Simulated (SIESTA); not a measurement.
Crystal: MnSe.

```
Se Mn
1.0
     0.00000    2.91000    2.91000
     2.91000    0.00000    2.91000
     2.91000    2.91000    0.00000
Se Mn
1 1
Direct
  0.75000 0.75000 0.75000
  0.00000 0.00000 0.00000
```

* Program: SIESTA 5.4.2
* Task: single point
* Functional: PBEsol
* Potentials or basis: PseudoDojo 0.4 standard (PBEsol files)
* Basis: DZP (energy shift 0.003 Ry; two zetas on semicore shells)
* Grid cutoff: 800 Ry
* Energy shift: 0.003 Ry
* k mesh: 8 × 8 × 8
* Occupations: fermi-dirac, width 0.05 eV
* Spin: collinear spin, ferromagnetic start
* Starting moments: [0.0, 4.0] μB

On this cell: pressure 0.3 GPa; largest force zero by symmetry; net moment 4.91 μB per cell; site moments Se +0.15; Mn +4.76 μB; band gap on the k mesh none (metal or under the smearing width).

The same run follows on a disturbed copy (atoms moved at random, drawn with an rms of 0.05 Å):

```
Se Mn
1.0
     0.00000    2.91000    2.91000
     2.91000    0.00000    2.91000
     2.91000    2.91000    0.00000
Se Mn
1 1
Direct
  0.74046 0.76411 0.75328
  0.98277 0.00222 0.01638
```

**Question.** What changes?

**Answer.** The energy (extrapolated to zero smearing) moves by +5.2 meV/atom; pressure 0.5 GPa; largest force 0.347 eV/Å; net moment 4.91 μB per cell; site moments Se +0.16; Mn +4.76 μB; band gap on the k mesh none (metal or under the smearing width).

Forces on the atoms (eV/Å):
```
Se   0.040  0.095 -0.331
Mn  -0.039 -0.095  0.332
```

Stress tensor (GPa, compression positive):
```
 0.51  1.51 -0.41
 1.51  0.50 -0.13
-0.41 -0.13  0.39
```

Caveats: short orbitals over semicore shells can move pressures by several GPa; the basis of atomic orbitals isn't converged, which shifts pressures, moduli and gaps; a cell with one magnetic atom can't hold antiferromagnetic order, which such compounds often take; semilocal functionals often make such compounds metallic where correlation or magnetic order opens a gap, which also shifts bond lengths.

Run times: of two timed runs behind this (PBEsol single point; inputs of 2 atoms), the shorter needed 36 s of wall time and the longer 37 s, on one thread of AMD EPYC 9R45 (Zen 5). Launch command: `siesta MnSe.fdf > MnSe.out 2>&1`. The hosts were shared with other jobs, which can slow a run.
